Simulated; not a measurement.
# CrPdO2 (R-3m): equation of state, part 2 of 2

## Step 8: Single point, PBE, collinear spin, ferromagnetic start, 11.97 Å³/atom (volume scaled by 1.06)

The input, input.yaml:

```yaml
crystal:
  lattice:
    - [1.5009274687, 0.866560878, 6.1374550167]
    - [-1.5009274687, 0.866560878, 6.1374550167]
    - [0.0, -1.7331217562, 6.1374550167]
  atoms:
    - { symbol: Pd, position: [0.0, 0.0, 0.0] }
    - { symbol: Cr, position: [0.5, 0.5, 0.5], spin: 3.0 }
    - { symbol: O, position: [0.11132591, 0.11132591, 0.11132591] }
    - { symbol: O, position: [0.88867409, 0.88867409, 0.88867409] }
hamiltonian:
  xc: pbe
  pseudopotentials: { kind: paw }
magnetization:
  spin_polarized: true
kpoints:
  mp_grid: { grid: [10, 10, 10] }
scf:
  occupations: { method: fermi_dirac, width: 0.05 }
output:
  forces: true
  stress: true
  eigenvalues: true
```

Potentials or basis: built-in PAW.

On the command line:

```sh
$ dft run input.yaml --threads 2 --pin off --max-ram 5120MiB --backend cpu --events-out ev --progress --plain --runs-dir out
```

Output:

```text
Warning: RAYON_NUM_THREADS=2 ignored (pool sized by the plan → 2); use --threads N
basis.fft_grid_basis auto: the FFT boxes are laid along the combinations [[1, 0, -1], [0, 1, -1], [0, 0, 1]] of the cell's own vectors, 3.002, 3.002 and 6.377 Å long. The dense box has 24×24×45 points. Along the cell's own vectors, as sized, it would have 45×45×45, 3.52 times as many. Of the 12 symmetry operations that the crystal satisfies within crystal.symmetry.tolerance (time reversal apart; of a slab, those that keep its plane) the dense box along the cell's own vectors carries 12, and the one as laid loses 8 of those. basis.fft_grid_basis: typed keeps the cell's own vectors: state it where this run's energies or levels are differenced outside the engine with another run's, or held beside a run that keeps those vectors.
Engine: dft, aarch64-unknown-linux-gnu
Pseudopotentials: kind: paw
Pseudopotential: Pd, paw, valence charge 18, recommended cutoff 420 eV (normal), Pd.paw
Pseudopotential: Cr, paw, valence charge 14, recommended cutoff 420 eV (normal), Cr.paw
Pseudopotential: O, paw, valence charge 6, recommended cutoff 420 eV (normal), O.paw
Functional definition: PBE
  parameter kappa = 0.804
  parameter beta = 0.06672455060314922
  exchange = pbe_x(kappa = kappa, mu = beta*pi^2/3)
  correlation = pbe_c(beta = beta)
Crystal: 4 atoms, lattice volume = 47.896 Å³
Basis set: ecut = 420 eV, 915 PW (Γ), FFT grids on a1−a3, a2−a3, a3, exchange–correlation on 48×48×90 points (8 copies of the dense FFT grid, shifted against one another)
Bands: 29, of which v1, the nominal top of the filled ones, is band 22 counted from 1 (21 counted from 0)
Symmetry: 12 space group operations
Space group: R-3m (ITA 166), of the structure as read, at distance tolerance 3.6e-5 Å
Magnetic group: BNS 166.97 (UNI 1327), of the structure as read, at distance tolerance 3.6e-5 Å
k-points: 116 of 1000
Non-local potential: Pd, projectors of the file, l = 0: 2, l = 1: 2, l = 2: 2, l = 3: 1
Non-local potential: Cr, projectors of the file, l = 0: 3, l = 1: 2, l = 2: 3, l = 3: 1
Non-local potential: O, projectors of the file, l = 0: 2, l = 1: 2, l = 2: 1
PAW form: soft (Blöchl's): semilocal exchange-correlation on the pseudo side does not see the compensation charge
PAW one-centre angular grid: Pd, 590 points (default); XC on 64 Gauss nodes
PAW one-centre angular grid: Cr, 590 points (default); XC on 64 Gauss nodes
PAW one-centre angular grid: O, 110 points (default); XC on 64 Gauss nodes
Initial density: superposition of atomic densities (chi_scale 0.1, normalization cell, long waves kept (reshape's long-wave potential 0.24 eV rms))
Starting moments: Σ|m| = 3 μB on 1 of 4 sites
Initial wavefunctions: pseudopotential atomic-orbital guess
Functional: x = pbe(κ = 0.804, μ = 0.2195149727645171), c = pbe(β = 0.06672455060314922)
SCF iter   1: F=—  HF=-11486.846672 eV  |F-HF|=—  |Δ(HF+E_count)|=         —  Δρ=6.99e-2 (↑6.99e-2 ↓5.37e-2)  dr2=6.69e0  dr2_m=3.50e-1  M=2.785 μB ∫|m|=3.096 μB  β_m=0.30  ethr=3.10e-3  ⟨swp⟩=5.5  Hψ=23966  notcnv=0
Mixer restart at iter 1: flushing history
preconditioner: auto → Kerker (q_TF=auto, 2.690 Å⁻¹)  [metal: Δε(μ)=0.018 eV  Ē_g=9.947 eV  σ=0.050 eV  W_gap=0.09  n_scr=16 (ndim 8)  ℏωp=28.4 eV  f_vac=0.000  D(μ)=1.52/eV (n_scr^D=4)]
spin=Collinear: Kerker preconditioning applied to the charge; magnetization (m = ρ↑ − ρ↓) channel mixes plain (no charge-response kernel on spin).
SCF iter   2: F=—  HF=-11486.076531 eV  |F-HF|=—  |Δ(HF+E_count)|=   7.70e-1  Δρ=3.93e-2 (↑3.93e-2 ↓3.43e-2)  dr2=1.31e0  dr2_m=1.87e-1  M=2.849 μB ∫|m|=3.089 μB  β_m=0.45  ethr=3.10e-3  ⟨swp⟩=2.0  Hψ=11395  notcnv=0  defer=136
SCF iter   3: F=—  HF=-11485.883482 eV  |F-HF|=—  |Δ(HF+E_count)|=   1.93e-1  Δρ=1.40e-2 (↑1.40e-2 ↓1.36e-2)  dr2=1.55e-1  dr2_m=2.58e-2  M=2.826 μB ∫|m|=3.045 μB  β_m=0.59  ethr=2.98e-3  ⟨swp⟩=2.0  Hψ=9552  notcnv=0  defer=255
SCF iter   4: F=—  HF=-11485.892907 eV  |F-HF|=—  |Δ(HF+E_count)|=   9.43e-3  Δρ=4.56e-3 (↑4.56e-3 ↓2.78e-3)  dr2=1.92e-2  dr2_m=7.80e-4  M=2.804 μB ∫|m|=2.998 μB  β_m=0.78  ethr=3.53e-4  ⟨swp⟩=2.6  Hψ=12243  notcnv=0  defer=295
SCF iter   5: F=—  HF=-11485.893690 eV  |F-HF|=—  |Δ(HF+E_count)|=   7.83e-4  Δρ=2.24e-3 (↑2.24e-3 ↓1.07e-3)  dr2=1.64e-3  dr2_m=6.06e-4  M=2.818 μB ∫|m|=3.008 μB  β_m=0.70  ethr=4.36e-5  ⟨swp⟩=2.4  Hψ=11370  notcnv=0  defer=310
SCF iter   6: F=—  HF=-11485.893595 eV  |F-HF|=—  |Δ(HF+E_count)|=   9.51e-5  Δρ=6.68e-4 (↑6.68e-4 ↓4.81e-4)  dr2=2.31e-4  dr2_m=7.52e-5  M=2.818 μB ∫|m|=3.006 μB  β_m=0.85  ethr=3.73e-6  ⟨swp⟩=2.0  Hψ=11887  notcnv=0  defer=311
SCF iter   7: F=—  HF=-11485.893789 eV  |F-HF|=—  |Δ(HF+E_count)|=   1.94e-4  Δρ=3.75e-4 (↑3.75e-4 ↓3.20e-4)  dr2=2.07e-4  dr2_m=1.32e-6  M=2.819 μB ∫|m|=3.006 μB  β_m=0.83  ethr=5.24e-7  ⟨swp⟩=2.0  Hψ=10383  notcnv=0  defer=314
SCF iter   8: F=—  HF=-11485.893784 eV  |F-HF|=—  |Δ(HF+E_count)|=   4.97e-6  Δρ=1.01e-4 (↑1.01e-4 ↓9.23e-5)  dr2=1.60e-5  dr2_m=1.06e-6  M=2.819 μB ∫|m|=3.006 μB  β_m=0.92  ethr=4.70e-7  ⟨swp⟩=2.1  Hψ=9176  notcnv=0  defer=314
SCF iter   9: F=—  HF=-11485.894446 eV  |F-HF|=—  |Δ(HF+E_count)|=   6.62e-4  Δρ=4.57e-5 (↑4.57e-5 ↓3.21e-5)  dr2=2.33e-6  dr2_m=8.60e-8  M=2.819 μB ∫|m|=3.005 μB  β_m=0.96  ethr=3.63e-8  ⟨swp⟩=2.0  Hψ=11035  notcnv=0  defer=314
SCF iter  10: F=—  HF=-11485.894446 eV  |F-HF|=—  |Δ(HF+E_count)|=   2.57e-7  Δρ=1.60e-5 (↑1.60e-5 ↓1.07e-5)  dr2=3.35e-7  dr2_m=8.90e-9  M=2.819 μB ∫|m|=3.005 μB  β_m=0.98  ethr=5.29e-9  ⟨swp⟩=2.0  Hψ=10097  notcnv=0  defer=314
SCF iter  11: F=—  HF=-11485.894446 eV  |F-HF|=—  |Δ(HF+E_count)|=   5.78e-8  Δρ=7.86e-6 (↑7.86e-6 ↓6.85e-6)  dr2=1.39e-7  dr2_m=2.08e-9  M=2.819 μB ∫|m|=3.005 μB  β_m=0.85  ethr=7.62e-10  ⟨swp⟩=2.0  Hψ=10950  notcnv=0  defer=314
SCF iter  12: F=-11485.894446 eV  HF=-11485.894446 eV  |F-HF|=1.20e-8  |Δ(HF+E_count)|=   1.27e-8  Δρ=4.40e-6 (↑4.40e-6 ↓2.06e-6)  dr2=1.91e-8  dr2_m=1.23e-9  M=2.819 μB ∫|m|=3.005 μB  ethr=2.27e-10  ⟨swp⟩=6.6  Hψ=23786  notcnv=0
SCF 1 converged in 12 iterations: F = -11485.894446 eV  dr2 = 1.91e-8
SCF converged after 12 iterations
Magnetization: 2.8192 μB (23.4096 up, 20.5904 down)
Absolute magnetization: 3.0070 μB (∫|ρ↑−ρ↓|, with the PAW one-centre terms)
Spin contamination: 0.1370 ħ² per cell (⟨S²⟩ above its minimum at these occupations)
Per-site moments (μB) at R_I (Å): [(-0.027983595378895342, 0.8455314839625135), (2.370708489739996, 0.8293177558438891), (-0.007621228392649641, 0.8293177558438898), (-0.007621228392649723, 0.8293177558438891)]
Free energy (F): -11485.894446 eV
Harris-Foulkes:  -11485.894446 eV  (|F-HF|=1.20e-8)
Internal energy: -11485.884411 eV  (E = F + TS)
E sigma→0 (E₀):  -11485.889428 eV
Entropy (-TS):   -0.010036 eV (-2.509 meV/atom)
Fermi energy:    12.553035 eV
--- Per-component energies (eV) ---
  E_band       = -470.336200
  E_kinetic    = 1199.365976
  E_local      = -4343.490784  (includes V_loc(G=0)·N_el)
  E_nonlocal   = 395.037551
  E_hartree    = 1745.695741
  E_xc         = -452.161124
  E_vxc        = -573.005763  (∫ρ·V_xc dr)
  E_paw        = -5262.028268  (= ΣΔE_a)
  E_vpaw       = -639.636158  (= ΣTr[D̂ρ^β])
  E_aug_tail   = 0.005277  (compensation charges beyond the density's cutoff)
  E_ewald      = -4768.308780
  E_smearing   = -0.010036  (= −TS)
  E_closure    = -0.000000  (closes the sum)
  Σ components = -11485.894446   (vs F -11485.894446, Δ=0.00e0)
--- Forces (eV/Å), atoms counted from 1 ---
  atom   1  Pd    -0.00000000     0.00000000     0.00000000
  atom   2  Cr    -0.00000000     0.00000000     0.00000000
  atom   3  O      0.00000000    -0.00000000     0.34423573
  atom   4  O      0.00000000     0.00000000    -0.34423573
  max |Σ_I F_I| component: 5.55e-17 eV/Å
--- Stress (GPa, compression-positive) ---
       -5.831842       0.000000       0.000000
        0.000000      -5.831842       0.000000
        0.000000       0.000000      -8.532171
  P = ⅓ Tr σ = -6.7320 GPa (-67.320 kbar)
--- Band table (eV; the first three rows and the last of 232) ---
  k-point 0 ↑: bands = ["-71.4835", "-60.4889", "-37.5817", "-36.9657", "-36.9657", "-31.8245", "-31.7669", "-31.7669", "-7.3542", "-5.8956", "4.8015", "7.0041", "7.0041", "8.3411", "8.9111", "9.9445", "9.9445", "10.4891", "10.4891", "11.0724", "11.0724", "11.4993", "11.4993", "11.8387", "15.0916", "15.3953", "15.3953", "18.5041", "20.8263"]
  k-point 1 ↑: bands = ["-71.4826", "-60.4872", "-37.5805", "-36.9769", "-36.9685", "-31.8217", "-31.7827", "-31.7704", "-7.2606", "-5.9075", "4.9234", "6.7746", "7.0731", "8.4519", "9.1196", "9.5086", "9.6633", "10.4297", "10.6399", "10.9984", "11.0883", "11.5822", "11.7083", "11.8745", "15.1159", "15.3088", "15.3376", "18.9790", "21.0557"]
  k-point 2 ↑: bands = ["-71.4800", "-60.4828", "-37.5771", "-37.0061", "-36.9759", "-31.8243", "-31.8140", "-31.7796", "-7.0071", "-5.9409", "5.2499", "6.3991", "7.2523", "8.0760", "9.1364", "9.1715", "9.4779", "10.3892", "10.8090", "11.0106", "11.1150", "11.6804", "12.0138", "12.0497", "14.7410", "15.2154", "15.6361", "20.0385", "21.6785"]
  k-point 115 ↓: bands = ["-71.5094", "-57.5662", "-37.5953", "-36.9979", "-36.9979", "-28.9377", "-28.9110", "-28.9110", "-7.1525", "-6.0811", "6.2888", "7.2277", "7.6230", "7.6230", "8.3626", "9.3668", "9.3668", "10.4607", "10.4607", "11.8789", "11.8789", "14.3432", "14.3432", "15.1680", "16.3512", "16.4880", "16.4880", "17.6194", "21.6444"]
```

Run time: 12 s. Hardware: 2 threads of Arm Neoverse V2, shared host; peak memory 0.57 GiB.

Results:

* Free energy: -11485.8944 eV
* Pressure: -6.7 GPa
* Largest force: 0.344 eV/Å
* Band gap on the k mesh: none (metal or under the smearing width)
* Net moment: 2.82 μB per cell
* Absolute moment: 3.01 μB per cell
* Site moments: Pd -0.03; Cr +2.37; O -0.01 μB

Caveat: the pressure holds a Pulay correction of +0.6 GPa for the finite cutoff; a cell with one magnetic atom can't hold antiferromagnetic order, which such compounds often take; semilocal functionals often make such compounds metallic where correlation or magnetic order opens a gap, which also shifts bond lengths.

## Step 9: Equation of state, PBE, collinear spin, ferromagnetic start

Potentials or basis: built-in PAW.

No new run: the results of the series are fitted here.

Results:

* Equilibrium volume: 11.51 Å³/atom
* Bulk modulus at fixed shape and positions: 187 GPa
* Pressure derivative of the bulk modulus: 4.7

Energy against volume, from the lowest point:
| volume (Å³/atom) | energy (meV/atom) |
| --- | --- |
| 10.618 | 46.96 |
| 10.844 | 25.16 |
| 11.070 | 10.55 |
| 11.296 | 2.39 |
| 11.522 | 0.00 |
| 11.748 | 2.76 |
| 11.974 | 10.12 |

Caveat: the cell was scaled at fixed shape and fractional positions, which overstates the stiffness of a crystal with free parameters, most of all of layers and chains.
